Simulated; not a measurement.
## Property card for AlPd

The calculation used DFT PBE, scalar-relativistic, plane waves, PAW.

Settings: cutoff 420 eV, Γ-centred mesh 8×8×8 on the computed 8-atom cell, Gaussian smearing of 0.10 eV; no spin polarisation.

The structure is relaxed at this level of theory with its symmetry kept. Whether it is the stable form of this composition wasn't checked.

```xyz
8
Lattice="4.9053 0.0000 0.0000 0.0000 4.9053 0.0000 0.0000 0.0000 4.9053" Properties=species:S:1:pos:R:3 pbc="T T T"
Al    4.1418    4.1418    4.1418
Al    3.2161    0.7635    1.6892
Al    1.6892    3.2161    0.7635
Al    0.7635    1.6892    3.2161
Pd    0.7245    0.7245    0.7245
Pd    1.7282    4.1808    3.1771
Pd    3.1771    1.7282    4.1808
Pd    4.1808    3.1771    1.7282
```

Formation energy from the elements' standard states (uncorrected)?

-0.901 eV/atom.

Density of states at the Fermi level?

1.88 states/eV per cell.

Löwdin character within 0.5 eV of the Fermi level?

Al 3p 51 %, Pd 4d 30 %, Al 3s 12 %, unprojected 6 %.

Bulk modulus?

149 GPa.

Its pressure derivative?

4.8.

Bader charges (e)?

Al (4 in the cell) 1.68, Pd (4 in the cell) -1.68.

Cost: 9 runs of about 11 core-minutes in all, on Arm Neoverse V2 (shared hosts).